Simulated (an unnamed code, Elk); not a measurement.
# Do two all-electron codes agree on HfB2?

```xyz
3
Lattice="3.1400 0.0000 0.0000 -1.5700 2.7193 0.0000 0.0000 0.0000 3.4800" Properties=species:S:1:pos:R:3 pbc="T T T"
Hf    0.0000    0.0000    0.0000
B     0.0000    1.8129    1.7400
B     1.5700    0.9064    1.7400
```

Atoms are numbered in the order listed.

The cell is COD entry 1510711, as deposited and not checked against the literature; nothing was relaxed.

No spin–orbit coupling, which matters for the heavy atoms here.

All numbers are computed: DFT, PBE, all-electron LAPW, scalar-relativistic (unnamed code); DFT, PBE, all-electron APW+lo, Dirac cores, scalar-relativistic bands (Elk 11.2.3 with local patches).

For LAPW: a Γ-centred 15×15×12 k mesh, Fermi–Dirac smearing of 0.03 eV, basis error target 1 meV/atom, no spin polarisation. Elk uses a Γ-centred 11×11×8 k mesh, Fermi–Dirac smearing of 0.0816 eV, R·Kmax = 8 on the mean sphere radius, lmax = 10.

Levels are in eV from the Fermi level of each run, named by the unnamed code's filling and matched by band index.

```tsv
quantity	unnamed code	Elk	difference
third level below zero at H (0.333, 0.333, 0.500)	-5.547	-5.426	+0.121
highest filled level at H (0.333, 0.333, 0.500)	-3.212	-3.089	+0.123
lowest empty level at H (0.333, 0.333, 0.500)	4.411	4.567	+0.156
third empty level at H (0.333, 0.333, 0.500)	6.866	7.071	+0.205
third level below zero at Γ (0.000, 0.000, 0.000)	-2.956	-2.833	+0.123
highest filled level at Γ (0.000, 0.000, 0.000)	-2.782	-2.659	+0.123
lowest empty level at Γ (0.000, 0.000, 0.000)	3.965	4.125	+0.160
third empty level at Γ (0.000, 0.000, 0.000)	4.590	4.749	+0.159
third level below zero at M (0.500, 0.000, 0.000)	-4.180	-4.059	+0.121
highest filled level at M (0.500, 0.000, 0.000)	-2.917	-2.797	+0.120
lowest empty level at M (0.500, 0.000, 0.000)	2.118	2.246	+0.128
third empty level at M (0.500, 0.000, 0.000)	5.508	5.685	+0.177
```

**Question.** How closely do the listed levels (all under 8 eV) agree, and where least?

**Answer.** On average within 143 meV; the largest difference is 205 meV, for the third empty level at H (0.333, 0.333, 0.500). Mesh, smearing or basis can differ between the runs, so the differences give a measure of numerical error and don't rank the programs.

Wall-clock with 3 atoms in the input: unnamed code, 59 s, on one thread of Arm Neoverse V1. The hosts were shared, so the times are rough. The unnamed code was a development build.
